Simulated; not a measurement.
A crystal relaxed with r2SCAN in a plane-wave code has space group P2_1/c (No. 14) and a = 4.808 Å, b = 8.586 Å, c = 7.030 Å, β = 111.3°.

```
atom  site       x       y       z
  Xx    2b  0.5000  0.5000  0.5000
  Se    4e  0.1378  0.1504  0.3124
   O    4e  0.4165  0.0635  0.2572
   O    4e  0.7777  0.6573  0.6976
   O    4e  0.1508  0.8461  0.9198
```

With r2SCAN the valence top lies at k = (0.042, 0, -1/6) and the conduction bottom at k = (0.323, 0, 0.318), 4.00 eV higher; the smallest vertical gap, at k = (1/6, 0, -1/4), is 4.32 eV. With HSE06 the valence top lies at k = (0.042, 0, -1/6) and the conduction bottom at k = (0.323, 0, 0.318), 4.95 eV higher; the smallest vertical gap, at k = (1/6, 0, -1/4), is 5.28 eV. With PBE0 the valence top lies at k = (0.042, 0, -1/6) and the conduction bottom at k = (0.323, 0, 0.318), 5.70 eV higher; the smallest vertical gap, at k = (1/6, 0, -1/4), is 6.03 eV. Meshes: r2SCAN 6×4×4, HSE06 4×2×2, PBE0 4×2×2. r2SCAN's ε∞ is a tensor with principal values 3.0, 3.5, 3.5.

Q: Which element is Xx?
A. C
B. Sn
C. Si
D. Ge

A: B. Xx is Sn: SnSe2O6 (P2_1/c) from a database of computed structures. Sn is surrounded by 6 O at 2.05–2.06 Å; Se is surrounded by 3 O at 1.70–1.72 Å; O is surrounded by 1 Se at 1.70 Å and 1 Sn at 2.06 Å; O is surrounded by 1 Se at 1.71 Å and 1 Sn at 2.05 Å; O is surrounded by 1 Se at 1.72 Å and 1 Sn at 2.05 Å.

Calculated for a static, non-magnetic cell.

Spin-orbit coupling is left out, which matters wherever the heavy atoms make up the band edges.

Where an edge lies off the special points, it is a point of the mesh or the k point where a search put PBE's edge or least direct gap, reused for the other functionals, whose own edges may lie a little apart.

Coordinates of k points refer to the reciprocal vectors of the primitive cell of the runs.

The meshes of the hybrids are coarse, so their gaps aren't converged to the digits shown.

For a response run the program warns that the ground state's bands aren't all converged, so ε∞ carries an extra error.

Timing: 7 timed runs behind this (inputs of 18 atoms) took 6.4 to 78 s of wall time each (median 56 s), on one NVIDIA H100 GPU, with 4 threads of AMD EPYC 7R13 (Zen 3). For example: r2SCAN single point, 6.4 s; PBE band structure, 11 s; r2SCAN relaxation, 37 s; HSE06 single point, 56 s; PBE relaxation, 60 s; PBE0 single point, 72 s. This isn't a like-for-like benchmark. The hosts were shared, so the times are rough. The program was a development build.
